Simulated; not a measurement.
**Eigenvalues along a path: NbB2**

```
CELL_PARAMETERS angstrom
3.11109 0.00000 0.00000
-1.55555 2.69429 0.00000
0.00000 0.00000 3.34521
ATOMIC_POSITIONS crystal
Nb 0.00000 0.00000 0.00000
B 0.33333 0.66667 0.50000
B 0.66667 0.33333 0.50000
```

The base volume is that of a database entry, so it needn't be at zero pressure; the structure needn't be the stable phase, at rest or compressed.

Computed with an electronic-structure code; functional PBE, scalar-relativistic. Settings: a Γ-centred 13×13×11 k mesh, Fermi–Dirac smearing of 0.05 eV, no spin polarisation. Methods: LAPW: all electrons, basis error target 1 meV/atom.

Path points, in fractions of the reciprocal vectors: Γ (0.000, 0.000, 0.000), M (0.500, 0.000, 0.000), K (0.333, 0.333, 0.000), A (0.000, 0.000, 0.500), L (0.500, 0.000, 0.500), H (0.333, 0.333, 0.500). Levels in eV from the Fermi level; bands 16 to 23, counted from the lowest band of the run. The gap is zero, the pressure -1.83 GPa.

```
# k(1/Å) point b16 b17 b18 b19 b20 b21 b22 b23
0.000 Γ -14.21 -4.22 -4.22 -4.21 -3.20 1.22 1.22 3.01
0.167 - -14.11 -4.49 -4.19 -4.13 -3.37 1.17 1.47 2.38
0.333 - -13.81 -5.19 -4.13 -3.93 -3.77 1.03 1.49 1.98
0.500 - -13.32 -6.10 -4.22 -4.08 -3.76 0.83 0.93 1.72
0.666 - -12.69 -7.09 -4.62 -4.09 -3.80 0.63 0.99 1.79
0.833 - -11.94 -8.10 -4.92 -4.14 -4.04 0.46 1.65 2.08
0.999 - -11.10 -9.08 -5.11 -4.27 -4.19 0.35 1.80 2.40
1.166 M -10.44 -9.80 -5.17 -4.37 -4.21 0.31 1.68 2.54
1.262 - -10.40 -9.79 -5.14 -4.90 -3.69 -0.12 2.16 2.39
1.358 - -10.28 -9.75 -5.51 -5.05 -3.11 -0.83 2.01 2.88
1.455 - -10.09 -9.68 -6.15 -4.90 -2.50 -1.55 1.56 2.60
1.551 - -9.84 -9.58 -6.80 -4.70 -2.21 -1.85 1.10 2.24
1.647 - -9.54 -9.45 -7.45 -4.43 -2.80 -1.18 0.68 1.81
1.743 - -9.30 -9.22 -8.06 -4.12 -3.31 -0.49 0.32 1.37
1.839 K -9.11 -9.11 -8.40 -3.75 -3.75 0.03 0.03 1.11
2.032 - -10.12 -8.63 -7.69 -4.37 -2.87 -0.54 -0.33 2.13
2.224 - -11.23 -8.02 -6.67 -4.66 -1.84 -1.53 -0.36 3.05
2.416 - -12.22 -7.25 -5.64 -4.64 -2.43 -0.76 -0.08 2.72
2.609 - -13.04 -6.36 -4.78 -4.36 -3.18 0.20 0.49 1.97
2.801 - -13.67 -5.40 -4.30 -3.90 -3.73 0.84 1.30 1.80
2.993 - -14.07 -4.57 -4.21 -4.09 -3.42 1.14 1.55 2.28
3.186 Γ -14.21 -4.22 -4.22 -4.21 -3.20 1.22 1.22 3.01
3.320 - -14.13 -4.61 -4.17 -4.17 -2.84 0.90 0.90 2.84
3.454 - -13.90 -5.34 -4.00 -4.00 -2.22 0.26 0.26 2.36
3.588 - -13.54 -6.15 -3.72 -3.72 -1.55 -0.39 -0.39 1.67
3.722 - -13.08 -6.96 -3.34 -3.34 -0.94 -0.94 -0.85 0.88
3.856 - -12.59 -7.71 -2.87 -2.87 -1.35 -1.35 -0.18 0.08
3.991 - -12.17 -8.28 -2.32 -2.32 -1.60 -1.60 -0.68 -0.68
4.125 A -11.99 -8.51 -1.94 -1.94 -1.69 -1.69 -1.14 -1.14
4.291 - -11.97 -8.36 -3.04 -2.92 -1.46 -1.00 -0.70 -0.59
4.458 - -11.91 -7.94 -4.28 -3.88 -2.16 -0.61 0.25 0.69
4.624 - -11.81 -7.30 -5.46 -4.69 -2.90 0.03 1.05 1.05
4.791 - -11.66 -6.58 -6.52 -5.32 -3.46 0.85 1.38 1.76
4.958 - -11.49 -7.38 -6.00 -5.78 -3.68 1.70 1.75 2.45
5.124 - -11.33 -7.96 -6.06 -5.75 -3.54 1.94 2.55 3.11
5.291 L -11.26 -8.17 -6.15 -5.71 -3.42 2.03 2.89 3.49
5.387 - -11.23 -8.24 -6.14 -5.66 -3.45 2.04 2.94 3.53
5.483 - -11.16 -8.42 -6.14 -5.51 -3.54 2.05 3.09 3.63
5.579 - -11.04 -8.69 -6.14 -5.28 -3.67 2.07 3.34 3.77
5.675 - -10.87 -9.02 -6.14 -5.00 -3.83 2.09 3.66 3.92
5.772 - -10.66 -9.37 -6.15 -4.70 -3.99 2.11 4.04 4.08
5.868 - -10.39 -9.73 -6.17 -4.44 -4.14 2.12 4.26 4.47
5.964 H -10.08 -10.08 -6.17 -4.27 -4.27 2.13 4.45 4.45
6.156 - -10.69 -9.32 -6.13 -4.38 -4.37 2.06 3.94 3.96
6.349 - -11.17 -8.38 -5.97 -5.02 -4.27 1.78 2.91 3.24
6.541 - -11.51 -7.27 -5.95 -5.61 -3.89 1.22 1.91 2.43
6.733 - -11.74 -6.92 -6.01 -5.02 -3.25 0.37 1.26 1.56
6.926 - -11.88 -7.75 -4.65 -4.17 -2.41 -0.43 0.59 0.86
7.118 - -11.96 -8.31 -3.22 -3.09 -1.55 -0.96 -0.52 -0.41
7.310 A -11.99 -8.51 -1.94 -1.94 -1.69 -1.69 -1.14 -1.14
```

Cost: the run behind this (3 atoms in its input) needed 37 s of wall time on one thread of Arm Neoverse V1, with a peak memory of 0.43 GiB. The command was `dft run input.yaml --threads 1 --pin off --max-ram 3072MiB --backend cpu --events-out ev --progress --plain --runs-dir out`. The host was shared, so the time is rough. The program was a development build.
